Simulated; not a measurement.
Zone-centre phonons of MnHg at 25 GPa: input and output

Method: DFT PBEsol, scalar-relativistic, plane waves, PAW.

Launched with:
```bash
dft run input.yaml --threads 1 --pin off --max-ram 3072MiB --backend cpu --events-out ev --progress --plain --runs-dir out
```

Input (bare energies are in eV):
```yaml
crystal:
  lattice:
    - [3.0539517255, 0.0, 0.0]
    - [0.0, 3.0539517255, 0.0]
    - [0.0, 0.0, 3.0539517255]
  atoms:
    - { symbol: Mn, position: [0.5, 0.5, 0.5], spin: 3.35 }
    - { symbol: Hg, position: [0.0, 0.0, 0.0] }
basis:
  ecutwfc: 420
kpoints:
  mp_grid: { grid: [14, 14, 14] }
hamiltonian:
  xc: pbesol
scf:
  occupations: { method: gaussian, width: 0.2 }
output:
  eigenvalues: true
  populations: true
magnetization:
  spin_polarized: true
phonons:
  method: dfpt
  eigenvectors: true
```

Results section of the output:
```
--- Phonons (Γ-DFPT): 2 representative perturbations + reference, on 288 of 2744 k-points (Σ response iterations 6) ---
  k mesh reduced under 8 symmetry operations, with k and −k counted as one. Each operation leaves every solved perturbation unchanged. A smaller set is not used because it would not reduce the number of displacements ...
  ASR residual: 1.061e-5 → 0.000e0 eV/Å²; symmetrization residual: 3.004e-6 eV/Å²
  ASR residual per site (eV/Å²): 9.90e-6 1.06e-5
  Γ frequencies (cm⁻¹): 0.00 0.00 0.00 227.84 227.84 227.84
  non-analytic LO–TO correction: not included (Born effective charges unavailable; polar crystals: no LO–TO splitting at Γ)
--- Löwdin populations: 2 sites ---
  site symbol q [e]    m [muB]
     0     Mn     15.0689     3.2034
     1     Hg     19.1846     0.0137
  spilling = 0.021329 (of n_electrons = 35.000000)
```

Time: 2 min on 1 thread of Arm Neoverse V2 (shared host), peak memory 1.1 GiB.

In a metal, frequencies and elastic constants depend on the k mesh and the smearing, soft modes and shear constants most. Spin–orbit coupling is left out, which matters for heavy elements. Other phases may be more stable at this pressure.